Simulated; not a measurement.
Starting structure of a cell relaxation (symmetry kept):

```cif
data_structure
_symmetry_space_group_name_H-M 'P 1'
_symmetry_Int_Tables_number 1
_cell_length_a 4.0380
_cell_length_b 4.0380
_cell_length_c 6.8360
_cell_angle_alpha 90.000
_cell_angle_beta 90.000
_cell_angle_gamma 120.000
_cell_volume 96.53
loop_
_atom_site_label
_atom_site_type_symbol
_atom_site_fract_x
_atom_site_fract_y
_atom_site_fract_z
_atom_site_occupancy
Ca1 Ca 0.00000 0.00000 0.00000 1
Zn1 Zn 0.33333 0.66667 0.63180 1
Zn2 Zn 0.66667 0.33333 0.36820 1
P1 P 0.33333 0.66667 0.26060 1
P2 P 0.66667 0.33333 0.73940 1
```

Theory: DFT LDA, scalar-relativistic, plane waves, PAW.

Settings: cutoff 420 eV, Γ-centred mesh 12×12×4 on the computed 5-atom cell, Gaussian smearing of 0.02 eV; no spin polarisation.

Q: What does it relax to?

A: The volume goes down by 1.44 Å³/atom to 17.86 Å³/atom, and the energy falls by 27.6 meV/atom. Final structure:
```cif
data_structure
_symmetry_space_group_name_H-M 'P-3m1'
_symmetry_Int_Tables_number 164
_cell_length_a 3.9402
_cell_length_b 3.9402
_cell_length_c 6.6425
_cell_angle_alpha 90.000
_cell_angle_beta 90.000
_cell_angle_gamma 120.000
_cell_volume 89.31
loop_
_atom_site_label
_atom_site_type_symbol
_atom_site_symmetry_multiplicity
_atom_site_Wyckoff_symbol
_atom_site_fract_x
_atom_site_fract_y
_atom_site_fract_z
_atom_site_occupancy
Ca1 Ca 1 a 0.00000 0.00000 0.00000 1
Zn1 Zn 2 d 0.33333 0.66667 0.63398 1
P1 P 2 d 0.33333 0.66667 0.26100 1
```

Cost: 1 run of about 1.4 core-minutes, on Arm Neoverse V1 (shared hosts).